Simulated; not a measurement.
Band structure of SrTl

```yaml
crystal:
  lattice:
    - [4.06285, 0.00000, 0.00000]
    - [0.00000, 4.06285, 0.00000]
    - [0.00000, 0.00000, 4.06285]
  atoms:
    - { symbol: Sr, position: [0.00000, 0.00000, 0.00000] }
    - { symbol: Tl, position: [0.50000, 0.50000, 0.50000] }
```

Atom numbers follow the list: Sr1, Tl2.

The cell is the one relaxed in the Materials Project (mp-2434), not relaxed further here; entries there can be hypothetical.

No spin–orbit coupling, which matters for the heavy atoms here.

Theory: DFT, PBEsol, all-electron LAPW, scalar-relativistic.

Settings: a Γ-centred 10×10×10 k mesh, Fermi–Dirac smearing of 0.05 eV, basis error target 0.25 meV/atom, no spin polarisation.

Points in fractions of the reciprocal vectors of this cell: Γ (0, 0, 0), X (0, 0.5, 0), M (0.5, 0.5, 0), R (0.5, 0.5, 0.5). The path joins them by straight lines in the order Γ–X–M–Γ–R–X–R–M; legs that retrace an earlier one aren't tabulated. Energies are in eV from the Fermi level.

Question: Is there a gap?

Answer: none: with an odd electron count and no spin polarisation the bands can't all be full, a metal in this set-up (spin order or a larger cell could open a gap).

Question: List the levels between -8 and 4 eV at the symmetry points.

Answer: 
Γ: -7.81, 1.25 (×2), 2.81 (×3)
X: -6.34, -2.94, 1.62 (×2), 1.62
M: -5.93, -0.82 (×2), 0.93, 3.69 (×2)
R: -4.71, -1.39 (×3)

Time and hardware: the run behind this (2 atoms in its input) took 24 s (wall time) on one thread (processor not recorded). The program was a development build.
